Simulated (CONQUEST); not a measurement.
# PbS (Galena) (Fm-3m) in CONQUEST: equation of state

How stiff is PbS (Galena) in PBE, and what volume does it want? The cell is scaled to several volumes.

Program: CONQUEST 1.3. These are calculated values, not measurements. Logs are shortened: lines on timing, memory, paths and dates and some standing lists are left out, and cuts for length are marked.

**1. The crystal as given**

The structure is cubic, space group Fm-3m (No. 225). The conventional cell has a = 5.932 Å, b = 5.932 Å, c = 5.932 Å, α = 90.00°, β = 90.00°, γ = 90.00°. Pb (site symmetry m-3m) is surrounded by 6 S at 2.97 Å. S (site symmetry m-3m) is surrounded by 6 Pb at 2.97 Å.

**2. Equation of state, PBE, 24.52 Å³/atom (volume scaled by 0.94)**

Conquest_input reads:

```
IO.Title PbS
IO.Coordinates coords.dat
IO.FractionalAtomicCoords T
IO.Iprint 2
IO.Iprint_init 1
General.NumberOfSpecies 2
General.PseudopotentialType hamann
AtomMove.TypeOfRun static
AtomMove.FullStress T
Grid.PointsAlongX 40
Grid.PointsAlongY 40
Grid.PointsAlongZ 60
DM.SolutionMethod diagon
Diag.MPMesh T
Diag.GammaCentred T
Diag.MPMeshX 6
Diag.MPMeshY 6
Diag.MPMeshZ 5
Diag.kT 0.00183747
minE.SCTolerance 1e-6
SC.MaxIters 100
IO.AtomChargeOutput T
%block ChemicalSpeciesLabel
1 207.200 Pb
2 32.070 S
%endblock
```

coords.dat reads:

```
    7.7640982386     0.0000000000     0.0000000000
    0.0000000000     7.7640982386     0.0000000000
    0.0000000000     0.0000000000    10.9800930276
4
  0.0000000000   0.0000000000   0.0000000000 1 T T T
  0.5000000000   0.5000000000   0.5000000000 1 T T T
  0.0000000000   0.0000000000   0.5000000000 2 T T T
  0.5000000000   0.5000000000   0.0000000000 2 T T T
```

Potentials or basis: PseudoDojo NC PBE, DZP, grid of 40 × 40 × 60 points.

Started as:

```console
$ Conquest
```

The log of the run:

```text
Simulation cell dimensions:     7.7641 a0 x     7.7641 a0 x    10.9801 a0

      Atomic coordinates (a0)
         Atom         X         Y         Z  Species
            1    0.0000    0.0000    0.0000        1
            2    3.8820    3.8820    5.4900        1
            3    0.0000    0.0000    5.4900        2
            4    3.8820    3.8820    0.0000        2

         Monkhorst-Pack mesh:   6 x   6 x   5 gamma-centred
        This calculation includes non-local pseudopotentials,
         with a maximum core radius of      7.54117217

    Job title: PbS
    Job to be run: static calculation

[... 5 lines left out ...]
      Using Fermi-Dirac smearing

    Integration grid size:     40 x   40 x   60

    Integration grid spacing:  0.194 a0 x 0.194 a0 x 0.183 a0

    Number of species:  2
    --------------------------------------------------------
    |   #  mass (au)  Charge (e)  SF Rad (a0)  NSF  Label  |
    --------------------------------------------------------
    |   1    207.200      14.000        7.764   18  Pb     |
    |   2     32.070       6.000        6.405   13  S      |
    --------------------------------------------------------
          SCF tolerance:                 0.00000100
          SCF iterations:               100

    The functional used will be GGA PBE96

           radial cut-off to be used is taken to be max PAO cut-off radius for this species:    7.541172

           greatest ang. mom. for making density from PAOs:  2

           radial cut-off to be used is taken to be max PAO cut-off radius for this species:    6.083497

           greatest ang. mom. for making density from PAOs:  2
    Minimum blocs/proc is     1500. Maximum blocs/proc is     1500
    set_atom_dens: In set_atomic_density, electrons :      40.000000000000
 matrix_size & matrix_size_padH =           62          62

    Screened ion int: energy:    -122.946232593528 Ha

    new_SC_potl: Starting.  Tolerance:  0.10000E-05

    PulayMixSC: Starting Pulay mixing, A_up =  0.500 A_dn =  0.500
    PulayMixSC: Spin non-polarised calculation.
          Harris-Foulkes Energy            :      -162.909833761215822 Ha
          GroundState Energy (E-(1/2)TS)   :      -162.909833887983126 Ha
          Free Energy (E-TS)               :      -162.909834014750430 Ha
          DFT Total Energy                 :      -162.826102192329955 Ha
          Total number of electrons        :        39.999999999999616
    PulayMixSC: Pulay iteration     1 residual:              0.23557E-02
          Harris-Foulkes Energy            :      -162.879057355359976 Ha
          GroundState Energy (E-(1/2)TS)   :      -162.879062226264381 Ha
          Free Energy (E-TS)               :      -162.879067097168786 Ha
          DFT Total Energy                 :      -162.872160004346199 Ha
          Total number of electrons        :        40.000026491463558
    PulayMixSC: Pulay iteration     2 residual:              0.10149E-02
          Harris-Foulkes Energy            :      -162.876483637979163 Ha
          GroundState Energy (E-(1/2)TS)   :      -162.876485452487486 Ha
          Free Energy (E-TS)               :      -162.876487266995781 Ha
          DFT Total Energy                 :      -162.876524849932537 Ha
          Total number of electrons        :        40.000038718705220
    PulayMixSC: Pulay iteration     3 residual:              0.33728E-03
          Harris-Foulkes Energy            :      -162.876550698215368 Ha
          GroundState Energy (E-(1/2)TS)   :      -162.876552152485829 Ha
          Free Energy (E-TS)               :      -162.876553606756289 Ha
          DFT Total Energy                 :      -162.876543094147877 Ha
          Total number of electrons        :        40.000055064492315
    PulayMixSC: Pulay iteration     4 residual:              0.32570E-04
          Harris-Foulkes Energy            :      -162.876547271402046 Ha
          GroundState Energy (E-(1/2)TS)   :      -162.876548701590735 Ha
          Free Energy (E-TS)               :      -162.876550131779453 Ha
          DFT Total Energy                 :      -162.876547047665127 Ha
          Total number of electrons        :        40.000055357594405
    PulayMixSC: Pulay iteration     5 residual:              0.74521E-05
          Harris-Foulkes Energy            :      -162.876547743185171 Ha
          GroundState Energy (E-(1/2)TS)   :      -162.876549181870558 Ha
          Free Energy (E-TS)               :      -162.876550620555946 Ha
          DFT Total Energy                 :      -162.876547635089821 Ha
          Total number of electrons        :        40.000055884278304
    PulayMixSC: Pulay iteration     6 residual:              0.33172E-05
          Harris-Foulkes Energy            :      -162.876547489853408 Ha
          GroundState Energy (E-(1/2)TS)   :      -162.876548924241376 Ha
          Free Energy (E-TS)               :      -162.876550358629345 Ha
          DFT Total Energy                 :      -162.876547489841812 Ha
          Total number of electrons        :        40.000057785769940
    PulayMixSC: Pulay iteration     7 residual:              0.89468E-07
    PulayMixSC: Reached SCF tolerance of  0.89468E-07 after      7 iterations
      | Number of electrons      =        40.000058
      |* band energy as 2Tr[K.H] =       -22.917409296267497 Ha
      |  screened ion-ion energy =      -122.946232593528080 Ha
      |  Ha correction           =         0.513935813269988 Ha
      |  XC correction           =       -17.526838617288121 Ha
      | GS Energy as E-(1/2)TS   =      -162.876548924241376 Ha
      | Free Energy as E-TS      =      -162.876550358629345 Ha
      |* Harris-Foulkes energy   =      -162.876547489853408 Ha
      |* DFT total energy        =      -162.876547489841812 Ha
      |  estimated accuracy      =        -0.000000000011596 Ha

    force: Forces on atoms (Ha/a0)
    force:  Atom   X              Y              Z
    force:     1  -0.0000000000   0.0000000000  -0.0000000000
    force:     2  -0.0000000000  -0.0000000000   0.0000000000
    force:     3   0.0000000000   0.0000000000   0.0000000000
    force:     4  -0.0000000000   0.0000000000  -0.0000000000

    force: Maximum force :        0.00000000(Ha/a0) on atom         1 in z direction
    force: Force Residual:        0.00000000 Ha/a0
    force: Total stress:         -7.42380872     0.00000000    -0.00000000 GPa
                             0.00000000    -7.42380872    -0.00000000
                             0.00000000    -0.00000000    -7.34324158
    force: Average pressure:      7.39695301 GPa

    force: Finished force
    get_E_and_F: Change in energy during last step of electronic optimisation:  0.25333E-06

    BIBLIOGRAPHY: Please consider citing the following references in the conquest.bib file

    CONQUEST:         Bowler2002pt, Miyazaki2004, Nakata2020
    Basis:            Bowler2019
    DM:               Bowler:2006xr
    Pseudopotentials: Hamann2013, Bowler2019
    XC functional:    Perdew1996
```

It took 26 s on 1 thread of AMD EPYC 9B45 (Zen 5), shared host; peak memory 0.59 GiB.

What came out:

* Free energy: -4432.0967 eV
* Pressure: 7.4 GPa
* Mulliken charges: Pb +0.67; S -0.67 e

Caveat: Mulliken charges move with the basis; this odd mesh misses L, where the gap lies, so gap, dielectric constants and Born charges aren't listed; the basis of atomic orbitals isn't converged, which shifts pressures, moduli and gaps; the run breaks the cell's symmetry a little.

**3. Equation of state, PBE, 25.04 Å³/atom (volume scaled by 0.96)**

Conquest_input is that of step 2.

coords.dat reads:

```
    7.8187767883     0.0000000000     0.0000000000
    0.0000000000     7.8187767883     0.0000000000
    0.0000000000     0.0000000000    11.0574201743
4
  0.0000000000   0.0000000000   0.0000000000 1 T T T
  0.5000000000   0.5000000000   0.5000000000 1 T T T
  0.0000000000   0.0000000000   0.5000000000 2 T T T
  0.5000000000   0.5000000000   0.0000000000 2 T T T
```

Potentials or basis: PseudoDojo NC PBE, DZP, grid of 40 × 40 × 60 points.

Started as:

```console
$ Conquest
```

Run time: 26 s. Hardware: 1 thread of AMD EPYC 9B45 (Zen 5), shared host; peak memory 0.59 GiB.

The run converged. Its results:

```yaml
Free_energy: -4432.1815 eV
Pressure: 5.6 GPa
Mulliken_charges: Pb +0.66; S -0.66 e
```

Caveat: Mulliken charges move with the basis; this odd mesh misses L, where the gap lies, so gap, dielectric constants and Born charges aren't listed; the basis of atomic orbitals isn't converged, which shifts pressures, moduli and gaps; the run breaks the cell's symmetry a little.

**4. Equation of state, PBE, 25.56 Å³/atom (volume scaled by 0.98)**

Conquest_input is that of step 3.

coords.dat reads:

```
    7.8727010908     0.0000000000     0.0000000000
    0.0000000000     7.8727010908     0.0000000000
    0.0000000000     0.0000000000    11.1336806542
4
  0.0000000000   0.0000000000   0.0000000000 1 T T T
  0.5000000000   0.5000000000   0.5000000000 1 T T T
  0.0000000000   0.0000000000   0.5000000000 2 T T T
  0.5000000000   0.5000000000   0.0000000000 2 T T T
```

Started as:

```console
$ Conquest
```

Run time: 25 s. Hardware: 1 thread of AMD EPYC 9B45 (Zen 5), shared host; peak memory 0.57 GiB.

Results (log left out):

```
Free energy      : -4432.2449 eV
Pressure         : 4.2 GPa
Mulliken charges : Pb +0.65; S -0.65 e
```

Caveat: Mulliken charges move with the basis; this odd mesh misses L, where the gap lies, so gap, dielectric constants and Born charges aren't listed; the basis of atomic orbitals isn't converged, which shifts pressures, moduli and gaps.

[end of part 1 of 2]
